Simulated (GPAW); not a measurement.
The system is CoO.

```
Co O
1.0
     0.00000    2.13150    2.13150
     2.13150    0.00000    2.13150
     2.13150    2.13150    0.00000
Co O
1 1
Cartesian
  0.0000 0.0000 0.0000
  2.1315 2.1315 2.1315
```

```yaml
Program: GPAW 26.7.0
Task: relaxation of cell and atoms
Functional: PBEsol
Dispersion: D3
Potentials_or_basis: PAW data sets generated in the run's folder for this functional
Cutoff: 800 eV
Basis: pw
k_mesh: 9 × 9 × 9
Occupations: fermi-dirac, width 0.05 eV
Spin: collinear spin, ferromagnetic start
Starting_moments: "[2.0, 0.0] μB"
```

At the start: pressure -12.7 GPa; volume 9.68 Å³/atom.

Question: How do energy, volume and symmetry change on relaxing?

Answer: Over 5 steps the energy falls by 4.6 meV/atom and the volume is 9.60 Å³/atom (-0.8 %); space group Fm-3m (No. 225, to 0.05 Å); moment 2.93 μB per cell.

Step by step:
```tsv
step	energy change (eV)	largest force (eV/Å)	pressure (GPa)	volume (Å³)
1	0.0000	0.0000	-12.72	19.37
2	0.0158	0.0000	12.21	19.05
3	-0.0092	0.0000	0.89	19.20
4	-0.0092	0.0000	-2.70	19.22
5	-0.0092	0.0000	-0.09	19.21
```

Final structure:
```xyz
2
Lattice="0.0000 2.1256 2.1256 2.1256 0.0000 2.1256 2.1256 2.1256 0.0000" Properties=species:S:1:pos:R:3 pbc="T T T"
Co    0.0000    0.0000    0.0000
O     2.1256    2.1256    2.1256
```

Caveat: each step starts from the last one's moments, so a moment once lost doesn't come back; the real-space grid changes only in steps as the cell moves; a cell with one magnetic atom can't hold antiferromagnetic order, which such compounds often take; pairwise dispersion overbinds metals, which lowers pressure and volume.

Cost: the PBEsol+D3 cell relaxation behind this (2 atoms in its input) needed 97 s (wall time) on one thread of Arm Neoverse V2. The host was shared, so the time is rough.
